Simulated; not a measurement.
Varying the input for CdHg2

The reference input for the program (plane-wave DFT with PAW):

```yaml
crystal:
  lattice:
    - [-2.052865, 2.052865, 4.492229]
    - [2.052865, -2.052865, 4.492229]
    - [2.052865, 2.052865, -4.492229]
  atoms:
    - { symbol: Cd, position: [0.0, 0.0, 0.0] }
    - { symbol: Hg, position: [0.333281, 0.333281, 0.0] }
    - { symbol: Hg, position: [0.666719, 0.666719, 0.0] }
basis:
  ecutwfc: 420
kpoints:
  mp_grid: { grid: [6, 6, 6] }
hamiltonian:
  xc: pbe
scf:
  occupations: { method: gaussian, width: 0.1 }
output:
  forces: true
  stress: true
  eigenvalues: true
```

Command:

```bash
dft run input.yaml --threads 1 --pin off --max-ram 1331MiB --backend cpu --events-out ev --progress --plain --runs-dir out
```

The run converges in 6 SCF iterations on 30 irreducible k-points: pressure -0.09 GPa, largest force 0.019 eV/Å, no gap.

These settings were drawn at random to show what each does; none of the numbers is a converged property of the crystal. Each trial's input is given as a difference from the reference's; energies are extrapolated to zero smearing where there is one, and pressure is positive in compression. Charged cells sit in a uniform background, and their pressures hang on that convention.

Problem. Trial 1:

```diff
 crystal:
   atoms:
-    - { symbol: Hg, position: [0.333281, 0.333281, 0.0] }
+    - { symbol: Hg, position: [0.333281, 0.333281, 0.0], spin: 2.0 }
+total_charge: 0.1
 basis:
-  ecutwfc: 420
+  ecutwfc: "16 Ha"
+  xc_grid: 1
 kpoints:
-  mp_grid: { grid: [6, 6, 6] }
+  mp_grid: { grid: [2, 2, 2], shift: [0.21, 0.06, 0.31] }
 hamiltonian:
-  xc: pbe
+  xc: pbesol
 scf:
-  occupations: { method: gaussian, width: 0.1 }
+  occupations: { method: tetrahedron_uncorrected }
+  lower_state_search: "off"
 output:
+  populations: true
+magnetization:
+  spin_polarized: true
+  magnetic_field: 300
```

What does the program give?

Solution. The run converges in 16 SCF iterations on 8 irreducible k-points: pressure 0.88 GPa (with the neutralising background of the charged cell), largest force 0.042 eV/Å, no gap, cell moment 0.02 μB (in the typed magnetic field). It warns that the printed bands weren't solved further after the SCF; that the starting moments were lost; that the mesh lowers the symmetry.

Problem. Trial 2:

```diff
 basis:
-  ecutwfc: 420
+  ecutwfc: "20 Ha"
 hamiltonian:
-  xc: pbe
+  xc: lda
```

How does this run end?

Solution. The run converges in 7 SCF iterations on 30 irreducible k-points: pressure -6.12 GPa, largest force 0.026 eV/Å, no gap.

Problem. Trial 3:

```diff
 basis:
-  ecutwfc: 420
+  ecutwfc: "23 Ha"
+  ecutrho_ratio: 2
 kpoints:
-  mp_grid: { grid: [6, 6, 6] }
+  mp_grid: { grid: [2, 1, 6] }
 hamiltonian:
-  xc: pbe
+  xc: lda
+  dispersion: d4
 scf:
-  occupations: { method: gaussian, width: 0.1 }
+  occupations: { method: tetrahedron }
+  lower_state_search: standard
+  n_extra_bands: 12
+  eigensolver: { real_solve: false }
+  max_iter: 59
 output:
+  efg: {}
```

What does the program give?

Solution. The run converges in 8 SCF iterations on 6 irreducible k-points: pressure -3.82 GPa, largest force 0.045 eV/Å, no gap. It warns that the printed bands weren't solved further after the SCF; that the density cutoff lies under the recommended one; that the dispersion damping is borrowed from another functional; that field gradients leave spin–orbit coupling out; that the mesh lowers the symmetry; that forces and stress under tetrahedra may miss the energy's slope.

Problem. Trial 4:

```diff
 crystal:
+  symmetry: { tolerance: 0.001 }
 kpoints:
-  mp_grid: { grid: [6, 6, 6] }
+  mp_grid: { grid: [4, 4, 4] }
 scf:
+  convergence: { dr2_threshold: "1e-2 eV" }
```

How does this run end?

Solution. The run converges in 6 SCF iterations on 13 irreducible k-points: energy 22.7 meV per atom below the reference, pressure -0.65 GPa, largest force 0.138 eV/Å, no gap. It warns that the SCF threshold is loose for the forces; that the SCF threshold is loose for the stress.

Problem. Trial 5:

```diff
 basis:
+  ecutrho_ratio: 10
 kpoints:
-  mp_grid: { grid: [6, 6, 6] }
+  mp_grid: { grid: [3, 4, 7] }
 scf:
+  n_extra_bands: 20
```

How does this run end?

Solution. The run converges in 7 SCF iterations on 43 irreducible k-points: energy 16.2 meV per atom above the reference, pressure -0.34 GPa, largest force 0.072 eV/Å, no gap. It warns that the mesh lowers the symmetry.

Problem. Trial 6:

```diff
 crystal:
   atoms:
-    - { symbol: Hg, position: [0.666719, 0.666719, 0.0] }
+    - { symbol: Hg, position: [0.666719, 0.666719, 0.0], spin: 1.0 }
 basis:
-  ecutwfc: 420
+  ecutwfc: 170
+  xc_grid: 1
 kpoints:
-  mp_grid: { grid: [6, 6, 6] }
+  mp_grid: { kspacing: 1.5 }
 hamiltonian:
-  xc: pbe
+  xc: pbesol
+  hubbard: { sites: [{ species: Hg, l: d, u: 6.7, j: 0.45 }] }
 scf:
+  lower_state_search: "off"
+  mixing: { preconditioner: kerker_dos, q_tf: 0.42 }
+  max_iter: 89
 output:
+  populations: true
+magnetization:
+  spin_polarized: true
```

How does this run end?

Solution. The run converges in 16 SCF iterations on 4 irreducible k-points: pressure 4.33 GPa (unreliable at so low a cutoff), largest force 0.220 eV/Å (unreliable too), no gap, cell moment 0.26 μB. It warns that the cutoff lies under the recommended one, 420 eV for these potentials; that the count of filled bands differs between k-points; that the model core charge isn't resolved on the dense grid. Under a U the state reached may not be the lowest.

Problem. Trial 7:

```diff
 basis:
-  ecutwfc: 420
+  ecutwfc: 60
 scf:
+  n_extra_bands: 5
+  max_iter: 93
```

What does the program give?

Solution. The run converges in 9 SCF iterations on 30 irreducible k-points: energy 868 eV per atom above the reference, pressure -5453 GPa (unreliable at so low a cutoff), largest force 0.418 eV/Å (unreliable too), no gap. It warns that the cutoff lies under the recommended one, 420 eV for these potentials.

Problem. Trial 8:

```diff
+total_charge: 0.5
 kpoints:
-  mp_grid: { grid: [6, 6, 6] }
+  mp_grid: { grid: [4, 5, 3] }
 scf:
-  occupations: { method: gaussian, width: 0.1 }
+  occupations: { method: gaussian }
```

How does this run end?

Solution. The run converges in 8 SCF iterations on 31 irreducible k-points: pressure -0.96 GPa (with the neutralising background of the charged cell), largest force 0.048 eV/Å, no gap. It warns that the mesh lowers the symmetry.

Problem. Trial 9:

```diff
 hamiltonian:
-  xc: pbe
+  xc: lda-pz81
 scf:
+  max_iter: 64
```

What happens?

Solution. The program refuses the input:

```text
Error: YAML parse error: error: line 15 column 7: hamiltonian.xc: unknown variant `lda-pz81`, expected one of `lda`, `lda-pw`, `pw92`, `pbe`, `pbesol`, `rpbe`, `revpbe`, `blyp`, `pbe0`, `revpbe0`, `b3lyp`, `b3lyp5`, `hse06`, `wpbeh`, `hiss`, `lc_wpbe`, `cam_b3lyp`, `hf`, `r2scan` …
```

Problem. Trial 10:

```diff
 kpoints:
-  mp_grid: { grid: [6, 6, 6] }
+  mp_grid: { grid: [2, 2, 2] }
```

What does the program give?

Solution. The run converges in 7 SCF iterations on 4 irreducible k-points: energy 97.9 meV per atom above the reference, pressure -3.78 GPa, largest force 0.083 eV/Å, no gap.

Wall times with 3 atoms in the input, where recorded: PBEsol+U single point, 4.1 s; PBE single point (6 runs), 2.1 to 16 s each; LDA single point, 7.4 s; LDA+D4 single point, 8.5 s; PBEsol single point, 16 s. They ran on one thread (processor not recorded). Each time covers all that its run computed. The program was a development build.
